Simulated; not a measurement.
MnCl2:

```
Mn Cl
1.0
     1.84300    1.06406    5.82333
    -1.84300    1.06406    5.82333
     0.00000   -2.12811    5.82333
Mn Cl
1 2
Direct
  0.00000 0.00000 0.00000
  0.25000 0.25000 0.25000
  0.75000 0.75000 0.75000
```

- Program: an electronic-structure code
- Task: single point
- Functional: PBE
- Potentials or basis: built-in PAW
- Cutoff: 420 eV (not typed: the program's choice for these potentials)
- k mesh: 9 × 9 × 9
- Occupations: fermi-dirac, width 0.05 eV
- Spin: collinear spin, ferromagnetic start
- Starting moments: [4.0, 0.0, 0.0] μB

On this cell: pressure -0.6 GPa; largest force 0.531 eV/Å; net moment 5.00 μB per cell; site moments Mn +4.41; Cl +0.11 μB; band gap on the k mesh 1.73 eV, indirect (least direct gap 1.75 eV).

The same run follows on a disturbed copy (atoms moved at random, drawn with an rms of 0.05 Å):

```
CELL_PARAMETERS angstrom
1.84300 1.06406 5.82333
-1.84300 1.06406 5.82333
0.00000 -2.12811 5.82333
ATOMIC_POSITIONS crystal
Mn 0.98000 0.99278 0.01944
Cl 0.24740 0.25072 0.24798
Cl 0.74567 0.74913 0.76269
```

Problem. What does the disturbed cell give?

Solution. The energy moves by +18.5 meV/atom; pressure -1.3 GPa; largest force 0.910 eV/Å; net moment 5.00 μB per cell; site moments Mn +4.39; Cl +0.11 μB; band gap on the k mesh 1.73 eV, indirect (least direct gap 1.74 eV).

Forces on the atoms (eV/Å):
```
Mn   0.032  0.091  0.352
Cl  -0.025 -0.083  0.558
Cl  -0.007 -0.008 -0.910
```

Stress tensor (GPa, compression positive):
```
-0.83  0.04  0.06
 0.04 -0.97  0.20
 0.06  0.20 -2.15
```

Caveats: odd divisions of the mesh miss points on the zone boundary, where band edges often lie, so the gap on the mesh can be too wide; the cell's inner coordinates are idealised or old, which leaves forces on the atoms; a cell with one magnetic atom can't hold antiferromagnetic order, which such compounds often take.

A k mesh can miss the band edges.

Time and hardware: of two timed runs behind this (PBE single point; inputs of 3 atoms), the shorter needed 4.7 s of wall time and the longer 34 s, on 2 threads of Intel Xeon 6975P-C (Granite Rapids). Launch command: `dft run input.yaml --threads 2 --pin off --max-ram 5120MiB --backend cpu --events-out ev --progress --plain --runs-dir out`. The hosts were shared with other jobs. The program was a development build.
